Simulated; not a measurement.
# WO3 (Pmmn): notebook

The runs below take WO3 through single point, with PBE.

Everything below comes from runs of the program. Logs are shortened: lines on timing, memory, paths and dates and some standing lists are left out, and cuts for length are marked.

## (1) The cell of the first run

The structure is orthorhombic, space group Pmmn (No. 59). Conventional cell: a = 5.303 Å, b = 5.356 Å, c = 3.935 Å, α = 90.00°, β = 90.00°, γ = 90.00°. Around W (site symmetry mm2) lie 5 O at 1.73 to 1.90 Å. O (site symmetry mm2) is surrounded by 1 W at 1.73 Å. Around O (site symmetry -1) lie 2 W at 1.90 Å.

## (2) Single point, PBE (strained by +1 %)

input.yaml reads:

```yaml
crystal:
  lattice:
    - [5.356131, 0.0, 0.0]
    - [0.0, 5.3031, 0.0]
    - [0.0, 0.0, 3.9348]
  atoms:
    - { symbol: W, position: [0.0, 0.5, 0.0664] }
    - { symbol: W, position: [0.5, 0.0, 0.9336] }
    - { symbol: O, position: [0.0, 0.5, 0.506] }
    - { symbol: O, position: [0.5, 0.0, 0.494] }
    - { symbol: O, position: [0.25, 0.25, 0.0] }
    - { symbol: O, position: [0.75, 0.25, 0.0] }
    - { symbol: O, position: [0.75, 0.75, 0.0] }
    - { symbol: O, position: [0.25, 0.75, 0.0] }
hamiltonian:
  xc: pbe
  pseudopotentials: { kind: paw }
kpoints:
  mp_grid: { grid: [4, 4, 5] }
scf:
  occupations: { method: fermi_dirac, width: 0.05 }
output:
  forces: true
  stress: true
  eigenvalues: true
```

Potentials or basis: built-in PAW.

Started as:

```sh
dft run input.yaml --threads 4 --pin off --max-ram 11264MiB --backend cpu --events-out ev --progress --plain --runs-dir out
```

The program printed:

```text
Warning: RAYON_NUM_THREADS=4 ignored (pool sized by the plan → 4); use --threads N
Engine: dft, aarch64-unknown-linux-gnu
Pseudopotentials: kind: paw
Pseudopotential: W, paw, valence charge 14, recommended cutoff 420 eV (normal), W.paw
Pseudopotential: O, paw, valence charge 6, recommended cutoff 420 eV (normal), O.paw
Functional definition: PBE
  parameter kappa = 0.804
  parameter beta = 0.06672455060314922
  exchange = pbe_x(kappa = kappa, mu = beta*pi^2/3)
  correlation = pbe_c(beta = beta)
Crystal: 8 atoms, lattice volume = 111.764 Å³
Basis set: ecut = 420 eV, 2149 PW (Γ), exchange–correlation on 72×72×54 points (8 copies of the dense FFT grid, shifted against one another)
Bands: 40, of which v1, the nominal top of the filled ones, is band 32 counted from 1 (31 counted from 0)
Symmetry: 8 space group operations
Space group: Pmmn (ITA 59), of the structure as read, at distance tolerance 4.8e-5 Å
k-points: 27 of 80
Non-local potential: W, projectors of the file, l = 0: 3, l = 1: 2, l = 2: 2, l = 3: 1
Non-local potential: O, projectors of the file, l = 0: 2, l = 1: 2, l = 2: 1
PAW form: soft (Blöchl's): semilocal exchange-correlation on the pseudo side does not see the compensation charge
PAW one-centre angular grid: W, 590 points (default); XC on 64 Gauss nodes
PAW one-centre angular grid: O, 110 points (default); XC on 64 Gauss nodes
Initial density: superposition of atomic densities (neutral atoms: chi_scale 0, normalization atom), corrected by the library's trained network
Initial wavefunctions: pseudopotential atomic-orbital guess
Functional: x = pbe(κ = 0.804, μ = 0.2195149727645171), c = pbe(β = 0.06672455060314922)
SCF iter   1: F=—  HF=-24176.708683 eV  |F-HF|=—  |Δ(HF+E_count)|=         —  Δρ=2.88e-3  dr2=5.35e-3  ethr=1.77e-3  ⟨swp⟩=5.9  Hψ=4346  notcnv=0  defer=3
preconditioner: auto → Resta (q_TF=auto, 2.486 Å⁻¹)  ε∞=5.5  [insulator: Δε(μ)=0.629 eV  Ē_g=11.475 eV  σ=0.050 eV  W_gap=1.00  n_scr=30 (ndim 8)  ℏωp=24.3 eV  f_vac=0.201  D(μ)=0.01/eV (n_scr^D=0)  ε∞_Penn≈5.5]
SCF iter   2: F=—  HF=-24176.708763 eV  |F-HF|=—  |Δ(HF+E_count)|=   7.90e-5  Δρ=1.62e-3  dr2=1.40e-3  ethr=8.36e-6  ⟨swp⟩=2.0  Hψ=2095  notcnv=0  defer=12
SCF iter   3: F=—  HF=-24176.709012 eV  |F-HF|=—  |Δ(HF+E_count)|=   2.50e-4  Δρ=7.07e-4  dr2=4.78e-4  ethr=2.18e-6  ⟨swp⟩=2.4  Hψ=1773  notcnv=0  defer=1
automatic band count: iteration 3 solves 39 bands in place of 40: the levels show a gap, and the empty bands left out lie too high to hold charge; the band table lists the bands solved (type scf.n_extra_bands for more)
SCF iter   4: F=—  HF=-24176.709051 eV  |F-HF|=—  |Δ(HF+E_count)|=   3.83e-5  Δρ=1.29e-4  dr2=1.80e-5  ethr=7.47e-7  ⟨swp⟩=2.5  Hψ=1767  notcnv=0  defer=1
SCF iter   5: F=—  HF=-24176.708290 eV  |F-HF|=—  |Δ(HF+E_count)|=   7.60e-4  Δρ=6.90e-5  dr2=5.91e-6  ethr=2.81e-8  ⟨swp⟩=2.0  Hψ=1736  notcnv=0  defer=1
SCF iter   6: F=—  HF=-24176.708291 eV  |F-HF|=—  |Δ(HF+E_count)|=   6.78e-7  Δρ=4.87e-5  dr2=2.06e-6  ethr=9.24e-9  ⟨swp⟩=2.0  Hψ=1670  notcnv=0  defer=1
SCF iter   7: F=—  HF=-24176.708291 eV  |F-HF|=—  |Δ(HF+E_count)|=   1.76e-7  Δρ=9.89e-6  dr2=1.56e-7  ethr=3.22e-9  ⟨swp⟩=2.0  Hψ=1534  notcnv=0  defer=1
SCF iter   8: F=-24176.708291 eV  HF=-24176.708291 eV  |F-HF|=5.02e-9  |Δ(HF+E_count)|=   9.82e-8  Δρ=2.20e-6  dr2=8.50e-9  ethr=1.56e-10  ⟨swp⟩=7.0  Hψ=3823  notcnv=0
SCF 1 converged in 8 iterations: F = -24176.708291 eV  dr2 = 8.50e-9
SCF converged after 8 iterations
Free energy (F): -24176.708291 eV
Harris-Foulkes:  -24176.708291 eV  (|F-HF|=5.02e-9)
Internal energy: -24176.708125 eV  (E = F + TS)
E sigma→0 (E₀):  -24176.708208 eV
Entropy (-TS):   -0.000166 eV (-0.021 meV/atom)
Fermi energy:    6.394175 eV
--- Per-component energies (eV) ---
  E_band       = -707.867850
  E_kinetic    = 1942.221701
  E_local      = -5483.680931  (includes V_loc(G=0)·N_el)
  E_nonlocal   = 283.651594
  E_hartree    = 2022.917282
  E_xc         = -970.783547
  E_vxc        = -1034.203758  (∫ρ·V_xc dr)
  E_paw        = -18071.818799  (= ΣΔE_a)
  E_vpaw       = -461.702709  (= ΣTr[D̂ρ^β])
  E_aug_tail   = 0.014765  (compensation charges beyond the density's cutoff)
  E_ewald      = -3899.230190
  E_smearing   = -0.000166  (= −TS)
  E_closure    = -0.000000  (closes the sum)
  Σ components = -24176.708291   (vs F -24176.708291, Δ=0.00e0)
--- Forces (eV/Å), atoms counted from 1 ---
  atom   1  W      0.00000000     0.00000000    -0.87264209
  atom   2  W     -0.00000000    -0.00000000     0.87264209
  atom   3  O      0.00000000     0.00000000     1.01556593
  atom   4  O     -0.00000000    -0.00000000    -1.01556593
  atom   5  O      0.00000000     0.00000000     0.00000000
  atom   6  O      0.00000000    -0.00000000     0.00000000
  atom   7  O      0.00000000    -0.00000000     0.00000000
  atom   8  O      0.00000000    -0.00000000     0.00000000
  max |Σ_I F_I| component: 7.26e-29 eV/Å
--- Stress (GPa, compression-positive) ---
        2.315248      -0.000000       0.000000
       -0.000000       3.762618       0.000000
        0.000000       0.000000       9.424519
  P = ⅓ Tr σ = 5.1675 GPa (51.675 kbar)
--- Band table (eV; the first three rows and the last of 27) ---
  k-point 0: bands = ["-68.6606", "-68.6601", "-33.0621", "-33.0580", "-32.9504", "-32.9503", "-32.8814", "-32.8799", "-12.4299", "-11.7982", "-11.5781", "-11.5612", "-10.4301", "-10.4025", "-1.0304", "-0.7494", "0.5188", "1.9994", "2.0390", "2.8174", "3.0694", "3.0880", "3.1639", "3.1660", "3.4193", "4.4148", "4.4252", "4.4964", "4.8723", "4.8998", "4.9946", "6.0736", "6.7024", "7.6890", "7.6959", "10.9923", "11.0157", "11.0287", "11.4402"]
  k-point 1: bands = ["-68.6605", "-68.6601", "-33.0786", "-33.0742", "-32.9495", "-32.9494", "-32.8807", "-32.8792", "-12.2931", "-11.5726", "-11.4656", "-11.3599", "-10.4238", "-10.3962", "-1.0297", "-0.7512", "0.5472", "1.2656", "1.2973", "1.4696", "1.9408", "2.8794", "2.8822", "3.3183", "3.3433", "4.1345", "4.7923", "4.8288", "4.8435", "4.9169", "5.0054", "6.0762", "6.7081", "8.5383", "8.5436", "11.1605", "11.1925", "11.4379", "11.5225"]
  k-point 2: bands = ["-68.6604", "-68.6600", "-33.1051", "-33.1002", "-32.9480", "-32.9479", "-32.8795", "-32.8780", "-12.1547", "-11.5637", "-10.8882", "-10.8310", "-10.4134", "-10.3859", "-1.0285", "-0.7943", "-0.3142", "-0.0880", "0.5898", "0.5940", "0.6200", "2.4672", "2.4736", "3.2856", "3.3217", "3.8392", "4.6668", "4.8944", "4.9840", "5.5913", "5.5985", "6.0803", "6.7164", "9.7746", "9.7773", "11.4337", "11.5211", "11.5898", "11.6143"]
  k-point 26: bands = ["-68.6602", "-68.6602", "-33.1026", "-33.1026", "-32.9521", "-32.9521", "-32.8749", "-32.8749", "-11.8382", "-11.8382", "-10.8554", "-10.8554", "-10.4389", "-10.4389", "-0.9211", "-0.9211", "-0.2152", "-0.2152", "0.5457", "0.5457", "2.5161", "2.5161", "2.5464", "2.5464", "3.6876", "3.6876", "4.0903", "4.0903", "4.2925", "4.2925", "5.5698", "5.5698", "9.8123", "9.8123", "10.1074", "10.1074", "11.5872", "11.5872", "12.7855"]
```

It took 2.1 s on 4 threads of Arm Neoverse V2, shared host; peak memory 0.45 GiB.

What came out:

```yaml
Free_energy: -24176.7083 eV
Pressure: 5.2 GPa
Largest_force: 1.016 eV/Å
Band_gap_on_the_k_mesh: 0.62 eV, indirect (least direct gap 0.63 eV)
```

Forces in eV/Å, atoms in the order of the input:
```
W    0.000  0.000 -0.873
W    0.000  0.000  0.873
O    0.000  0.000  1.016
O    0.000  0.000 -1.016
O    0.000  0.000  0.000
O    0.000  0.000  0.000
O    0.000  0.000  0.000
O    0.000  0.000  0.000
```

Stress tensor (GPa, compression positive):
```
2.32 0.00 0.00
0.00 3.76 0.00
0.00 0.00 9.42
```

Caveat: odd divisions of the mesh miss points on the zone boundary, where band edges often lie, so the gap on the mesh can be too wide; the pressure holds a Pulay correction of +0.6 GPa for the finite cutoff; spin-orbit coupling is left out, which moves the levels of the heavy elements; the cell was measured hot, at 1200 K; forces of over 1 eV/Å show positions far from the minimum, so gaps and moduli don't describe the material at rest. A k mesh can miss the band edges.

## (3) Single point, PBE (strained by +2 %)

Changes to input.yaml since step 2:

```diff
@@ -2,3 +2,3 @@
   lattice:
-    - [5.356131, 0.0, 0.0]
+    - [5.409162, 0.0, 0.0]
     - [0.0, 5.3031, 0.0]
```

Potentials or basis: built-in PAW.

Started as:

```sh
dft run input.yaml --threads 4 --pin off --max-ram 11264MiB --backend cpu --events-out ev --progress --plain --runs-dir out
```

Run time: 2.2 s. Hardware: 4 threads of Arm Neoverse V1, shared host; peak memory 0.46 GiB.

The run converged. Its results:

```
Free energy            : -24176.7104 eV
Pressure               : 2.8 GPa
Largest force          : 1.007 eV/Å
Band gap on the k mesh : 0.60 eV, indirect (least direct gap 0.60 eV)
```

Forces in eV/Å, atoms in the order of the input:
```
W    0.000  0.000 -1.007
W    0.000  0.000  1.007
O    0.000  0.000  0.980
O    0.000  0.000 -0.980
O    0.000  0.000  0.000
O    0.000  0.000  0.000
O    0.000  0.000  0.000
O    0.000  0.000  0.000
```

Stress tensor (GPa, compression positive):
```
-1.61  0.00  0.00
 0.00  1.31  0.00
 0.00  0.00  8.78
```

Levels at points of the mesh, in eV from the valence-band top:
```
             k point  band 28  band 29  band 30  band 31  band 32  band 33  band 34  band 35  band 36  band 37
  (0.00, 0.00, 0.00)    -1.59    -1.21    -1.18    -1.03    -0.01     0.59     1.56     1.58     4.79     4.86
 (0.00, -0.50, 0.00)    -2.00    -2.00    -2.00    -0.84    -0.84     3.05     3.05     3.41     3.41     3.42
 (-0.50, 0.00, 0.00)    -2.01    -1.97    -1.97    -0.71    -0.71     3.09     3.09     3.36     3.36     3.43
(-0.50, -0.50, 0.00)    -1.97    -1.66    -1.66    -1.44    -1.44     1.71     1.71     3.94     3.94     4.79
```

Caveat: odd divisions of the mesh miss points on the zone boundary, where band edges often lie, so the gap on the mesh can be too wide; the pressure holds a Pulay correction of +0.6 GPa for the finite cutoff; spin-orbit coupling is left out, which moves the levels of the heavy elements; the cell was measured hot, at 1200 K; forces of over 1 eV/Å show positions far from the minimum, so gaps and moduli don't describe the material at rest. A k mesh can miss the band edges.

## (4) Single point, PBE (strained by +4 %)

Changes to input.yaml since step 3:

```diff
@@ -2,3 +2,3 @@
   lattice:
-    - [5.409162, 0.0, 0.0]
+    - [5.515224, 0.0, 0.0]
     - [0.0, 5.3031, 0.0]
```

Started as:

```sh
dft run input.yaml --threads 4 --pin off --max-ram 11264MiB --backend cpu --events-out ev --progress --plain --runs-dir out
```

It took 2.1 s on 4 threads of Arm Neoverse V1, shared host; peak memory 0.46 GiB.

It converged, with:

- Free energy: -24176.6371 eV
- Pressure: -1.5 GPa
- Largest force: 1.250 eV/Å
- Band gap on the k mesh: 0.53 eV, indirect (least direct gap 0.54 eV)

Forces on the atoms (eV/Å):
```
W    0.000  0.000 -1.250
W    0.000  0.000  1.250
O    0.000  0.000  0.915
O    0.000  0.000 -0.915
O    0.000  0.000  0.000
O    0.000  0.000  0.000
O    0.000  0.000  0.000
O    0.000  0.000  0.000
```

Stress tensor (GPa, compression positive):
```
-8.93  0.00  0.00
 0.00 -3.01  0.00
 0.00  0.00  7.58
```

Levels at points of the mesh, in eV from the valence-band top:
| k point | band 28 | band 29 | band 30 | band 31 | band 32 | band 33 | band 34 | band 35 | band 36 | band 37 |
| --- | --- | --- | --- | --- | --- | --- | --- | --- | --- | --- |
| (0.00, 0.00, 0.00) | -1.59 | -1.28 | -1.14 | -0.92 | -0.01 | 0.53 | 1.47 | 1.50 | 4.54 | 4.67 |
| (0.00, -0.50, 0.00) | -2.01 | -2.00 | -2.00 | -0.88 | -0.88 | 2.89 | 2.89 | 3.26 | 3.26 | 3.28 |
| (-0.50, 0.00, 0.00) | -2.04 | -1.95 | -1.95 | -0.64 | -0.64 | 2.96 | 2.96 | 3.18 | 3.18 | 3.28 |
| (-0.50, -0.50, 0.00) | -1.91 | -1.68 | -1.68 | -1.42 | -1.42 | 1.62 | 1.62 | 3.74 | 3.74 | 4.58 |

Caveat: odd divisions of the mesh miss points on the zone boundary, where band edges often lie, so the gap on the mesh can be too wide; the pressure holds a Pulay correction of +0.6 GPa for the finite cutoff; spin-orbit coupling is left out, which moves the levels of the heavy elements; the cell was measured hot, at 1200 K; forces of over 1 eV/Å show positions far from the minimum, so gaps and moduli don't describe the material at rest.

## (5) Summary

| cell | gap on the mesh (eV) | pressure (GPa) | largest force (eV/Å) |
| --- | --- | --- | --- |
| strained by +1 % | 0.62 | 5.2 | 1.02 |
| strained by +2 % | 0.60 | 2.8 | 1.01 |
| strained by +4 % | 0.53 | -1.5 | 1.25 |

Alike in all rows: task single point; level PBE; potentials or basis built-in PAW; no spin polarisation; k mesh 4 × 4 × 5; cutoff (eV) 420; smearing fermi-dirac 0.05 eV.

Caveats: odd divisions of the mesh miss points on the zone boundary, where band edges often lie, so the gap on the mesh can be too wide; spin-orbit coupling is left out, which moves the levels of the heavy elements; the cell was measured hot, at 1200 K; forces of over 1 eV/Å show positions far from the minimum, so gaps and moduli don't describe the material at rest.

Total energies depend on the potentials used, so only differences within one code and one set of settings carry meaning.
